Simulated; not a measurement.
Density of states of ZrGeSe (P4/nmm, a = 3.718 Å, b = 3.718 Å, c = 8.378 Å, α = 90.00°, β = 90.00°, γ = 90.00°), in states per eV and primitive cell, averaged over bins of 0.3 eV. Computed with DFT r2SCAN, scalar-relativistic, plane waves, PAW.

Cutoff 500 eV; k points 10×10×4 on the computed 6-atom cell (Γ-centred); Gaussian smearing, width 0.10 eV; no spin polarisation.

The cell is relaxed at this level. The states (both spins) are summed by tetrahedra on a 15×15×6 mesh at the self-consistent density. Energies are bin centres; the table starts no lower than −8 eV and ends at 6 eV, or lower where the solved bands end.

It is a metal at this level.

| E − E_F (eV) | total | Zr 4d | Se 4p | Ge 4p | Ge 4s | Zr 5s |
| --- | --- | --- | --- | --- | --- | --- |
| -7.90 | 0.50 | 0.07 | 0.01 | 0.13 | 0.28 | 0.00 |
| -7.60 | 0.41 | 0.06 | 0.01 | 0.12 | 0.22 | 0.00 |
| -7.30 | 0.37 | 0.05 | 0.01 | 0.11 | 0.19 | 0.00 |
| -7.00 | 0.30 | 0.05 | 0.01 | 0.09 | 0.15 | 0.00 |
| -6.70 | 0.41 | 0.06 | 0.09 | 0.09 | 0.13 | 0.02 |
| -6.40 | 2.41 | 0.37 | 1.33 | 0.33 | 0.15 | 0.18 |
| -6.10 | 5.44 | 0.85 | 3.62 | 0.40 | 0.12 | 0.32 |
| -5.80 | 3.16 | 0.48 | 1.74 | 0.53 | 0.15 | 0.16 |
| -5.50 | 1.94 | 0.29 | 0.98 | 0.40 | 0.14 | 0.06 |
| -5.20 | 2.21 | 0.35 | 1.18 | 0.41 | 0.11 | 0.07 |
| -4.90 | 2.40 | 0.38 | 1.12 | 0.58 | 0.12 | 0.12 |
| -4.60 | 2.99 | 0.55 | 1.52 | 0.57 | 0.12 | 0.13 |
| -4.30 | 3.71 | 0.80 | 2.16 | 0.45 | 0.08 | 0.12 |
| -4.00 | 5.99 | 1.30 | 3.77 | 0.62 | 0.06 | 0.09 |
| -3.70 | 6.08 | 1.24 | 3.64 | 0.93 | 0.07 | 0.04 |
| -3.40 | 4.14 | 1.00 | 2.10 | 0.86 | 0.06 | 0.02 |
| -3.10 | 3.74 | 0.96 | 1.52 | 1.09 | 0.06 | 0.02 |
| -2.80 | 2.56 | 0.73 | 0.86 | 0.83 | 0.06 | 0.01 |
| -2.50 | 3.63 | 1.25 | 0.74 | 1.46 | 0.06 | 0.04 |
| -2.20 | 4.84 | 1.85 | 0.87 | 1.91 | 0.06 | 0.04 |
| -1.90 | 4.01 | 1.62 | 0.80 | 1.42 | 0.06 | 0.02 |
| -1.60 | 2.92 | 1.22 | 0.66 | 0.90 | 0.05 | 0.02 |
| -1.30 | 1.88 | 0.66 | 0.52 | 0.58 | 0.05 | 0.01 |
| -1.00 | 1.02 | 0.38 | 0.22 | 0.34 | 0.04 | 0.00 |
| -0.70 | 0.86 | 0.41 | 0.11 | 0.26 | 0.04 | 0.00 |
| -0.40 | 1.25 | 0.69 | 0.13 | 0.32 | 0.05 | 0.01 |
| -0.10 | 0.46 | 0.27 | 0.05 | 0.10 | 0.02 | 0.00 |
| 0.20 | 1.42 | 1.00 | 0.11 | 0.18 | 0.06 | 0.01 |
| 0.50 | 2.01 | 1.43 | 0.17 | 0.19 | 0.10 | 0.03 |
| 0.80 | 2.75 | 2.05 | 0.25 | 0.18 | 0.09 | 0.02 |
| 1.10 | 3.27 | 2.39 | 0.30 | 0.23 | 0.11 | 0.02 |
| 1.40 | 4.55 | 3.43 | 0.32 | 0.29 | 0.14 | 0.05 |
| 1.70 | 4.61 | 3.34 | 0.29 | 0.37 | 0.23 | 0.06 |
| 2.00 | 7.39 | 5.06 | 0.50 | 0.73 | 0.52 | 0.12 |
| 2.30 | 8.21 | 5.73 | 0.55 | 0.73 | 0.52 | 0.13 |
| 2.60 | 5.58 | 3.99 | 0.41 | 0.48 | 0.26 | 0.13 |
| 2.90 | 4.06 | 2.55 | 0.56 | 0.44 | 0.18 | 0.09 |
| 3.20 | 4.39 | 2.68 | 0.80 | 0.41 | 0.17 | 0.07 |
| 3.50 | 3.97 | 2.36 | 0.72 | 0.48 | 0.11 | 0.08 |
| 3.80 | 4.71 | 2.53 | 0.85 | 0.83 | 0.16 | 0.08 |
| 4.10 | 2.32 | 1.15 | 0.42 | 0.48 | 0.08 | 0.04 |
| 4.40 | 2.20 | 0.85 | 0.28 | 0.70 | 0.07 | 0.09 |
| 4.70 | 3.67 | 0.97 | 0.33 | 1.03 | 0.07 | 0.66 |
| 5.00 | 4.00 | 0.81 | 0.30 | 1.05 | 0.08 | 0.92 |
| 5.30 | 2.87 | 0.50 | 0.19 | 0.93 | 0.08 | 0.52 |
| 5.60 | 3.10 | 0.62 | 0.23 | 0.88 | 0.06 | 0.58 |

The columns after the total are the main Löwdin projections on the occupied valence shells of the potentials; 3 others are left out. The rest of the total lies in those, in shells that are empty in the free atom, which aren't projected, and between the atoms.

Cost: 1 run of about 2.9 core-minutes, on Arm Neoverse V2 (shared hosts).